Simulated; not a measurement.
## Na₂Ca₂Si₃O₉ — ¹⁷O NMR of the central transition

Cell: a Materials Project structure (computed, not necessarily an observed phase).

Space group R3m:H (No. 160); a = 10.6266, c = 13.4294 Å, γ = 120.00°.

| site | Wyckoff | site symmetry | x | y | z |
| --- | --- | --- | --- | --- | --- |
| Na1 | 9b | .m | 0.1556 | 0.8444 | 0.3298 |
| Na4 | 3a | 3m | 0.0000 | 0.0000 | 0.7546 |
| Ca5 | 9b | .m | 0.8484 | 0.1516 | 0.1633 |
| Ca8 | 3a | 3m | 0.0000 | 0.0000 | 0.9978 |
| Si9 | 9b | .m | 0.1533 | 0.8467 | 0.5661 |
| Si12 | 9b | .m | 0.8486 | 0.1514 | 0.4355 |
| O15 | 9b | .m | 0.1199 | 0.8801 | 0.6768 |
| O18 | 9b | .m | 0.8813 | 0.1187 | 0.3253 |
| O21 | 9b | .m | 0.2398 | 0.7602 | 0.5520 |
| O24 | 9b | .m | 0.7611 | 0.2389 | 0.4484 |
| O27 | 18c | 1 | 0.2509 | 0.2508 | 0.5010 |

One atom of each set is listed; the run and its k-mesh use a cell of 32 atoms with edges of 7.59, 7.59, 7.59 Å.

Level of theory: DFT, r2SCAN, plane waves and PAW, scalar-relativistic, 500 eV cutoff, Γ-centred 3×3×3 k-points, Fermi–Dirac smearing 0.02 eV.

¹⁷O has I = 5/2 and Q = -25.58 mb (Pyykkö 2018); at 7.05 T its Larmor frequency is ν₀ = 40.7 MHz. Only the quadrupole interaction is simulated: positions count from each site's isotropic chemical shift, and J coupling is left out, as are shift anisotropy and dipolar coupling, which fast spinning averages.

Question: What does the ¹⁷O spectrum (fast magic-angle spinning) show for each site?

Answer: 

```csv
site,first shell,C_Q (MHz),η,P_Q (MHz),δ_QIS (ppm),breadth (kHz)
O15,"1 Si at 1.61 Å; also 1 Ca at 2.35 Å, 3 Na at 2.44–2.90 Å",-2.57,0.37,2.63,-25.1,2.36
O18,"1 Si at 1.60 Å, 1 Ca at 2.26 Å; also 2 Na at 2.59 Å",-2.42,0.67,2.60,-24.5,2.29
O21,"1 Si at 1.60 Å, 1 Ca at 2.29 Å, 1 Na at 2.46 Å; also 2 Ca at 2.99 Å",-2.23,0.54,2.33,-19.7,1.86
O24,"1 Si at 1.62 Å; also 3 Ca at 2.35–2.53 Å, 1 Na at 3.10 Å",-2.00,0.79,2.19,-17.4,1.61
O27,"2 Si at 1.67–1.68 Å, angle 164°; also 1 Ca at 2.66 Å, 2 Na at 2.71–2.73 Å",-5.29,0.06,5.30,-102,9.03
```

δ_QIS = −(ν_Q²/30ν₀²)[I(I+1) − 3/4](1 + η²/3) × 10⁶ ppm with ν_Q = 3|C_Q|/[2I(2I−1)]; it falls as 1/B₀² in ppm, and the breadth as 1/B₀ in kHz.

At O15 V_zz points along its bond to Si (within 2°). At O18 V_zz points along the shorter of its two bonds, to Si (within 5°). At O21 V_zz points along its shortest bond, to Si (within 11°).

At this cell the principal stresses reach 5 GPa in size with r2SCAN, which can matter for small gradients. The largest force is 0.6 eV/Å, so the atoms aren't at the calculated equilibrium and relaxing them would move these values.

Hardware: 1 thread of Arm Neoverse V2 (aarch64; 8 cores open to the job, memory cap 2.5 GiB, no GPU), a shared host with a load of 0.8 a core. Wall time 2.4 min, CPU time 2.4 min, peak memory 1.6 GiB.
